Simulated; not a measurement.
**K$_{2}$PtBr$_{6}$: checking an input**

We look at K$_{2}$PtBr$_{6}$: an experimental structure (space group Fm-3m), with 9 atoms per cell. Source: COD entry 5910135; it may be a high-temperature, high-pressure or metastable form.

Method: DFT, PBE, PAW, plane waves, scalar-relativistic.

```yaml
crystal:
  lattice:
    - [0.0, 5.175, 5.175]
    - [5.175, 0.0, 5.175]
    - [5.175, 5.175, 0.0]
  atoms:
    - { symbol: Pt, position: [0.0, 0.0, 0.0] }
    - { symbol: K, position: [0.25, 0.25, 0.25] }
    - { symbol: K, position: [0.75, 0.75, 0.75] }
    - { symbol: Br, position: [0.76, 0.24, 0.24] }
    - { symbol: Br, position: [0.24, 0.76, 0.24] }
    - { symbol: Br, position: [0.24, 0.76, 0.76] }
    - { symbol: Br, position: [0.76, 0.24, 0.76] }
    - { symbol: Br, position: [0.24, 0.24, 0.76] }
    - { symbol: Br, position: [0.76, 0.76, 0.24] }
hamiltonian:
  xc: pbe
  pseudopotentials: { kind: paw }
basis:
  ecutwfc: 420
kpoints:
  mp_grid: { grid: [4, 4, 4] }
scf:
  occupations: { method: gaussian, width: 0.1 }
  lower_state_search: "off"
  algorithm: density_mixing
  max_iter: 70
  mixing: { algorithm: broyden, ndim: 8, beta: 3.0 }
output:
  forces: true
  stress: true
```

Gaps of semilocal functionals run low against measured ones.

The run was started with:
```sh
dft run input.yaml --threads 2 --pin off --max-ram 5120MiB --backend cpu --events-out ev --progress --plain --runs-dir out
```

Machine: 2 threads of Arm Neoverse V1, with other jobs on the host.

Q: Does the program run this input?

A: No, it refuses it: invalid value for `scf.mixing.beta`: must be finite and in (0, 1]; got 3

Q: What has to change?

A: The setting at fault is “Broyden, β 3.0, history 8”: with the default settings (MSR1 mixing, preconditioner Resta) the same cell converges in 7 iterations, with a gap of 1.07 eV on the k-mesh. Changes that cure it: β lowered to 0.75 (7 iterations).
